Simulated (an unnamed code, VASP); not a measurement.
MgSn in VASP and in the unnamed code

```
Mg Sn
1.0
     1.64747    0.95117    4.60527
    -1.64747    0.95117    4.60527
     0.00000   -1.90234    4.60527
Mg Sn
1 1
Direct
  0.00000 0.00000 0.00000
  0.50000 0.50000 0.50000
```

Alike in both runs: task single point; functional PBEsol; k mesh 15 × 15 × 15; occupations gaussian, width 0.1 eV; no spin polarisation.

```csv
,VASP,unnamed code
version,VASP 6.6.1,unnamed code
potentials or method,"VASP PAW PBE potentials, release 64 (Mg, Sn_d)","scalar-relativistic, plane waves, PAW"
plane-wave cutoff (eV),520,420
valence electrons in the cell,16,24
```

The unnamed code gave:

* gap on the k mesh at the Fermi level (eV): none
* pressure (GPa): 4.8
* largest component of the traceless stress (GPa): 0.43

**Question.** What did VASP give for the same quantities?

**Answer.** gap on the k mesh at the Fermi level (eV): none; pressure (GPa): 4.7; largest component of the traceless stress (GPa): 0.47.

A gap of «none» marks a metal or a gap that the smearing closes. With one functional, cell and mesh, what is left measures potentials, basis and numerics. The two sets of potentials don't hold the same shells in valence.

Caveats: the PAW data sets were made with another functional, which shifts forces and pressure a little (VASP).

Cost of the runs:

- unnamed code: 13 s of wall time on 1 thread (processor not recorded), started by `dft run input.yaml --threads 1 --pin off --max-ram 1331MiB --backend cpu --events-out ev --progress --plain --runs-dir out`.

Each time is that of a single run on a shared host, so it is rough. A run may also have computed things that aren't shown. The unnamed code was a development build. These times show the scale of the cost.
